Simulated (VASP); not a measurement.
**Zr: relaxation of cell and atoms with PBE+TS**

The system is Zr.

```
Zr
1.0
    -1.81000    1.81000    1.81000
     1.81000   -1.81000    1.81000
     1.81000    1.81000   -1.81000
Zr
1
Cartesian
  0.0000 0.0000 0.0000
```

This isn't the form of Zr at room conditions, which is hcp.

- Program: VASP 6.6.1
- Task: relaxation of cell and atoms
- Functional: PBE
- Dispersion: TS
- Potentials or basis: VASP PAW PBE potentials, release 64 (Zr_sv)
- Cutoff: 600 eV
- k mesh: 10 × 10 × 10
- Occupations: fermi-dirac, width 0.05 eV
- Spin: no spin polarisation
- Further INCAR settings: ALGO = Fast; EDIFF = 1e-07; IBRION = 2; EDIFFG = -0.02; NSW = 60; ISIF = 3

| Property | Result |
| --- | --- |
| Relaxed volume | 19.94 Å³/atom |
| Relaxed cell | a = 2.959 Å, b = 2.959 Å, c = 2.959 Å, α = 109.47°, β = 109.47°, γ = 109.47° |
| Space group after relaxing (to 0.05 Å) | Im-3m (No. 229) |
| Energy gained by relaxing | 165.3 meV/atom |
| Ionic steps | 5 |
| Pressure after relaxing | 0.0 GPa |
| Band gap on the k mesh | none (metal or under the smearing width) |
| Dispersion energy per atom | -1.333 eV |

Step by step:
```tsv
step	energy change (eV)	largest force (eV/Å)	pressure (GPa)	volume (Å³)
1	0.0000	0.0000	-14.74	23.72
2	0.0682	0.0000	25.12	16.99
3	-0.1656	0.0000	-2.86	20.45
4	-0.1659	0.0000	-0.44	20.01
5	-0.1653	0.0000	0.00	19.94
```

Final structure:
```
CELL_PARAMETERS angstrom
-1.70816 1.70816 1.70816
1.70816 -1.70816 1.70816
1.70816 1.70816 -1.70816
ATOMIC_POSITIONS crystal
Zr 0.00000 0.00000 0.00000
```

Levels at points of the mesh, in eV from the Fermi level:
```csv
k point,band 3,band 4,band 5,band 6,band 7,band 8,band 9,band 10
"(0.00, 0.00, 0.00)",-25.44,-25.44,-5.54,1.20,1.20,1.20,4.11,4.11
"(0.50, 0.00, 0.00)",-25.92,-25.46,-3.23,-0.96,2.38,4.21,4.99,7.57
"(0.50, 0.50, 0.50)",-26.48,-26.48,-3.23,-3.23,6.71,6.71,6.71,8.69
```

Wall time 2.2 min on 1 thread of Intel(R) Xeon(R) Platinum 8488C (Sapphire Rapids) (shared host), peak memory 0.17 GiB.

Caveat: atom-pairwise D2, TS and ULG terms overbind metals; the volume moved by over 15 % at a fixed basis, so the end points are rough; the volume moved by -16 % from the deposited cell, more than functionals usually miss; pairwise dispersion overbinds metals, which lowers pressure and volume.
